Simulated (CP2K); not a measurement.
# PBE/SZV on Te: a test of settings

Aim: start from a run with usual settings and see what each changed setting does to the results.

Program: CP2K 2026.2. Level of theory: PBE/SZV, atoms fixed, no spin polarisation. These are calculated values, not measurements.

## 1. The system as given

It takes space group P3_121 (No. 152, trigonal). Conventional cell: a = 4.471 Å, b = 4.471 Å, c = 5.949 Å, α = 90.00°, β = 90.00°, γ = 120.00°. Te (site symmetry 2) is surrounded by 2 Te at 2.85 Å.

Coordinates:

```
CELL_PARAMETERS angstrom
4.47126 0.00000 0.00000
-2.23563 3.87222 0.00000
0.00000 0.00000 5.94875
ATOMIC_POSITIONS crystal
Te 0.26419 0.00000 0.33333
Te 0.00000 0.26419 0.66667
Te 0.73581 0.73581 0.00000
```

The structure type (database structure) is imposed and need not be the compound's stable one.

## 2. The reference run

A small atomic basis brings errors of its own in gap and pressure, and the grid adds noise to the pressure.

run.inp reads:

```
&GLOBAL
 PROJECT run
 RUN_TYPE ENERGY_FORCE
 PRINT_LEVEL LOW
&END GLOBAL
&FORCE_EVAL
 METHOD QS
 STRESS_TENSOR ANALYTICAL
 &DFT
  BASIS_SET_FILE_NAME BASIS_MOLOPT
  POTENTIAL_FILE_NAME GTH_POTENTIALS
  &QS
   EXTRAPOLATION USE_GUESS
  &END QS
  &MGRID
   CUTOFF 350
   REL_CUTOFF 50
  &END MGRID
  &XC
   &XC_FUNCTIONAL PBE
   &END XC_FUNCTIONAL
  &END XC
  &KPOINTS
   SCHEME MONKHORST-PACK 5 5 3
   SYMMETRY F
   FULL_GRID F
  &END KPOINTS
  &SCF
   ADDED_MOS 9
   EPS_SCF 1e-6
   MAX_SCF 80
   &DIAGONALIZATION
   &END DIAGONALIZATION
   &MIXING
    METHOD BROYDEN_MIXING
    ALPHA 0.3
   &END MIXING
   &SMEAR
    METHOD FERMI_DIRAC
    ELECTRONIC_TEMPERATURE [K] 232
   &END SMEAR
   &PRINT
    &ITERATION_INFO
    &END ITERATION_INFO
   &END PRINT
  &END SCF
  &PRINT
   &BAND_STRUCTURE
    FILE_NAME bands.bs
    ADDED_MOS 6
    &KPOINT_SET
     UNITS B_VECTOR
     SPECIAL_POINT 0.00000000 0.00000000 0.00000000
     NPOINTS 0
    &END KPOINT_SET
    &KPOINT_SET
     UNITS B_VECTOR
     SPECIAL_POINT 0.50000000 0.00000000 0.00000000
     NPOINTS 0
    &END KPOINT_SET
    &KPOINT_SET
     UNITS B_VECTOR
     SPECIAL_POINT 0.33333333 0.33333333 0.00000000
     NPOINTS 0
    &END KPOINT_SET
    &KPOINT_SET
     UNITS B_VECTOR
     SPECIAL_POINT 0.00000000 0.00000000 0.50000000
     NPOINTS 0
    &END KPOINT_SET
    &KPOINT_SET
     UNITS B_VECTOR
     SPECIAL_POINT 0.50000000 0.00000000 0.50000000
     NPOINTS 0
    &END KPOINT_SET
    &KPOINT_SET
     UNITS B_VECTOR
     SPECIAL_POINT 0.33333333 0.33333333 0.50000000
     NPOINTS 0
    &END KPOINT_SET
    &KPOINT_SET
     UNITS B_VECTOR
     SPECIAL_POINT 0.33333300 0.33333300 0.47005200
     NPOINTS 0
    &END KPOINT_SET
   &END BAND_STRUCTURE
  &END PRINT
 &END DFT
 &SUBSYS
  &CELL
   A 4.47125769 0.00000000 0.00000000
   B -2.23562885 3.87222275 0.00000000
   C 0.00000000 0.00000000 5.94874704
  &END CELL
  &COORD
   SCALED
   Te 0.26419207 -0.00000000 0.33333333
   Te -0.00000000 0.26419207 0.66666667
   Te 0.73580793 0.73580793 0.00000000
  &END COORD
  &KIND Te
   BASIS_SET SZV-MOLOPT-SR-GTH
   POTENTIAL GTH-PBE
  &END KIND
 &END SUBSYS
 &PRINT
  &STRESS_TENSOR
  &END STRESS_TENSOR
  &FORCES
  &END FORCES
 &END PRINT
&END FORCE_EVAL
```

The run is started by

```console
cp2k.psmp -i run.inp
```

Standard output, cut to the lines that bear on the results:

```text
CP2K| version string:                                       CP2K version 2026.2
[...]
                             - Atoms:                                          3
[...]
                             - Spherical basis functions:                     12
[...]
 Number of electrons:                                                         18
[...]
     1 NoMix/Diag. 0.30E+00    0.3     0.38655927       -24.4229119827 -2.44E+01
[...]
     8 Broy./Diag. 0.30E+00    0.4     0.00000080       -24.3716917666  7.55E-05
  *** SCF run converged in     8 steps ***
[...]
  Overlap energy of the core charge distribution:               0.00000000071409
  Self energy of the core charge distribution:                -52.98476088970233
  Core Hamiltonian energy:                                     11.60284717655458
  Hartree energy:                                              22.55431488412052
  Exchange-correlation energy:                                 -5.54409293826693
  Electronic entropic energy:                                  -0.00000000000000
  Fermi energy:                                                 0.20251392349735
  Total energy:                                               -24.37169176658007
  Total energy (extrapolated to T->0):                        -24.37169176658007
[...]
 ENERGY| Total FORCE_EVAL ( QS ) energy [hartree]            -24.371632848265758
 FORCES| Atomic forces [hartree/bohr]
 FORCES|   Atom     x               y               z               |f|
 FORCES|      1  2.14597389E-02  6.78815231E-08  1.25271122E-08   2.14597389E-02
 FORCES|      2 -1.07298385E-02  1.85847358E-02 -1.40888944E-08   2.14597726E-02
 FORCES|      3 -1.07299267E-02 -1.85848492E-02  1.56400392E-09   2.14599148E-02
 FORCES| Sum    -2.62303627E-08 -4.54332699E-08  2.22169889E-12
 FORCES| Total atomic force                                       5.24615473E-08
 STRESS| Analytical stress tensor [bar]
 STRESS|                        x                   y                   z
 STRESS|      x        8.34147472203E+04  -7.33548921110E-01  -5.31768460602E-03
 STRESS|      y       -7.33548921110E-01   8.34136794971E+04   1.03034054185E-01
 STRESS|      z       -5.31768460602E-03   1.03034054185E-01   1.06965261387E+05
 STRESS| 1/3 Trace                                             9.12645627015E+04
 STRESS| Determinant                                           7.44256906996E+14
[...]
```

It took 4 s on 2 threads of Arm Neoverse N1, shared host; peak memory 0.25 GiB.

Gap 0.18 eV; pressure 9.1 GPa.

## 3. Change: ALPHA = 0.6

run.inp: that of step 2 with these lines changed.

```diff
@@ -35,3 +35,3 @@
     METHOD BROYDEN_MIXING
-    ALPHA 0.3
+    ALPHA 0.6
    &END MIXING
```

The run is started by

```console
cp2k.psmp -i run.inp
```

Standard output, cut to the lines that bear on the results:

```text
CP2K| version string:                                       CP2K version 2026.2
[...]
                             - Atoms:                                          3
[...]
                             - Spherical basis functions:                     12
[...]
 Number of electrons:                                                         18
[...]
     1 NoMix/Diag. 0.60E+00    0.3     0.38655927       -24.4229119827 -2.44E+01
[...]
     8 Broy./Diag. 0.60E+00    0.4     0.00000071       -24.3716332681  2.29E-05
  *** SCF run converged in     8 steps ***
[...]
  Overlap energy of the core charge distribution:               0.00000000071409
  Self energy of the core charge distribution:                -52.98476088970233
  Core Hamiltonian energy:                                     11.60284658281132
  Hartree energy:                                              22.55436593834110
  Exchange-correlation energy:                                 -5.54408490029582
  Electronic entropic energy:                                  -0.00000000000000
  Fermi energy:                                                 0.20251276518805
  Total energy:                                               -24.37163326813164
  Total energy (extrapolated to T->0):                        -24.37163326813164
[...]
 ENERGY| Total FORCE_EVAL ( QS ) energy [hartree]            -24.371632848269588
 FORCES| Atomic forces [hartree/bohr]
 FORCES|   Atom     x               y               z               |f|
 FORCES|      1  2.14593928E-02  6.86824545E-08  1.83198044E-08   2.14593928E-02
 FORCES|      2 -1.07296647E-02  1.85844357E-02 -1.69510939E-08   2.14594258E-02
 FORCES|      3 -1.07297543E-02 -1.85845498E-02 -1.36648123E-09   2.14595694E-02
 FORCES| Sum    -2.62303606E-08 -4.54317225E-08  2.22920905E-12
 FORCES| Total atomic force                                       5.24602061E-08
 STRESS| Analytical stress tensor [bar]
 STRESS|                        x                   y                   z
 STRESS|      x        8.34140516701E+04  -7.32703192828E-01  -3.36510037232E-03
 STRESS|      y       -7.32703192828E-01   8.34129839327E+04   1.03045209259E-01
 STRESS|      z       -3.36510037232E-03   1.03045209259E-01   1.06963922069E+05
 STRESS| 1/3 Trace                                             9.12636525571E+04
 STRESS| Determinant                                           7.44235176205E+14
[...]
```

Run time: 4.1 s. Hardware: 2 threads of Arm Neoverse N1, shared host; peak memory 0.25 GiB.

Against the reference run the gap moves by 0.00 eV and the energy by 0.0 meV/atom.

## 4. Change: CUTOFF = 280

run.inp: that of step 3 with these lines changed.

```diff
@@ -15,3 +15,3 @@
   &MGRID
-   CUTOFF 350
+   CUTOFF 280
    REL_CUTOFF 50
@@ -35,3 +35,3 @@
     METHOD BROYDEN_MIXING
-    ALPHA 0.6
+    ALPHA 0.3
    &END MIXING
```

The run is started by

```console
cp2k.psmp -i run.inp
```

Standard output, cut to the lines that bear on the results:

```text
CP2K| version string:                                       CP2K version 2026.2
[...]
                             - Atoms:                                          3
[...]
                             - Spherical basis functions:                     12
[...]
 Number of electrons:                                                         18
[...]
     1 NoMix/Diag. 0.30E+00    0.2     0.38655780       -24.4229117785 -2.44E+01
[...]
     8 Broy./Diag. 0.30E+00    0.3     0.00000079       -24.3716914570  7.55E-05
  *** SCF run converged in     8 steps ***
[...]
  Overlap energy of the core charge distribution:               0.00000000071409
  Self energy of the core charge distribution:                -52.98476088970233
  Core Hamiltonian energy:                                     11.60284734443714
  Hartree energy:                                              22.55431487030154
  Exchange-correlation energy:                                 -5.54409278278671
  Electronic entropic energy:                                  -0.00000000000000
  Fermi energy:                                                 0.20251390039672
  Total energy:                                               -24.37169145703628
  Total energy (extrapolated to T->0):                        -24.37169145703628
[...]
 ENERGY| Total FORCE_EVAL ( QS ) energy [hartree]            -24.371632500670533
 FORCES| Atomic forces [hartree/bohr]
 FORCES|   Atom     x               y               z               |f|
 FORCES|      1  2.14423979E-02 -1.32748834E-07  4.13416351E-09   2.14423979E-02
 FORCES|      2 -1.07213417E-02  1.85696178E-02 -5.69687922E-09   2.14424316E-02
 FORCES|      3 -1.07210457E-02 -1.85694668E-02  1.56260029E-09   2.14421528E-02
 FORCES| Sum     1.05222341E-08  1.82297333E-08 -1.15413244E-13
 FORCES| Total atomic force                                       2.10485293E-08
 STRESS| Analytical stress tensor [bar]
 STRESS|                        x                   y                   z
 STRESS|      x        8.34098392837E+04   3.43431641236E-01   3.02025881090E-02
 STRESS|      y        3.43431641236E-01   8.34100151500E+04   8.25271337829E-02
 STRESS|      z        3.02025881090E-02   8.25271337829E-02   1.06962795181E+05
 STRESS| 1/3 Trace                                             9.12608832049E+04
 STRESS| Determinant                                           7.44163265566E+14
[...]
```

Run time: 3.5 s. Hardware: 2 threads of Arm Neoverse N1, shared host; peak memory 0.21 GiB.

Against the reference run the gap moves by 0.00 eV and the energy by 0.0 meV/atom.

## 5. Change: XC_FUNCTIONAL = PADE

run.inp: that of step 4 with these lines changed.

```diff
@@ -15,3 +15,3 @@
   &MGRID
-   CUTOFF 280
+   CUTOFF 350
    REL_CUTOFF 50
@@ -19,3 +19,3 @@
   &XC
-   &XC_FUNCTIONAL PBE
+   &XC_FUNCTIONAL PADE
    &END XC_FUNCTIONAL
```

The run is started by

```console
cp2k.psmp -i run.inp
```

Standard output, cut to the lines that bear on the results:

```text
CP2K| version string:                                       CP2K version 2026.2
[...]
                             - Atoms:                                          3
[...]
                             - Spherical basis functions:                     12
[...]
 Number of electrons:                                                         18
[...]
     1 NoMix/Diag. 0.30E+00    0.2     0.38241069       -24.3503247298 -2.44E+01
[...]
     8 Broy./Diag. 0.30E+00    0.3     0.00000066       -24.2983493497  7.60E-05
  *** SCF run converged in     8 steps ***
[...]
  Overlap energy of the core charge distribution:               0.00000000071409
  Self energy of the core charge distribution:                -52.98476088970233
  Core Hamiltonian energy:                                     11.60011809882417
  Hartree energy:                                              22.55605952235891
  Exchange-correlation energy:                                 -5.46976608192448
  Electronic entropic energy:                                  -0.00000000000001
  Fermi energy:                                                 0.20812336137141
  Total energy:                                               -24.29834934972964
  Total energy (extrapolated to T->0):                        -24.29834934972964
[...]
 ENERGY| Total FORCE_EVAL ( QS ) energy [hartree]            -24.298291043325715
 FORCES| Atomic forces [hartree/bohr]
 FORCES|   Atom     x               y               z               |f|
 FORCES|      1  2.40122698E-02  4.64656881E-08  7.26068341E-09   2.40122698E-02
 FORCES|      2 -1.20061225E-02  2.07952830E-02 -9.27540639E-09   2.40123046E-02
 FORCES|      3 -1.20061553E-02 -2.07953434E-02  2.01472447E-09   2.40123733E-02
 FORCES| Sum    -8.01699460E-09 -1.38858767E-08  1.48463648E-15
 FORCES| Total atomic force                                       1.60340192E-08
 STRESS| Analytical stress tensor [bar]
 STRESS|                        x                   y                   z
 STRESS|      x        6.37115695103E+04  -6.79355165272E-01  -3.52048186831E-03
 STRESS|      y       -6.79355165272E-01   6.37105577268E+04   1.06041410014E-01
 STRESS|      z       -3.52048186831E-03   1.06041410014E-01   8.91985190670E+04
 STRESS| 1/3 Trace                                             7.22068821014E+04
 STRESS| Determinant                                           3.62065675445E+14
[...]
```

Wall time 3.4 s (2 threads of Arm Neoverse N1, shared host); peak memory 0.24 GiB.

Totals of another method or basis aren't compared here.

[end of part 1 of 2]
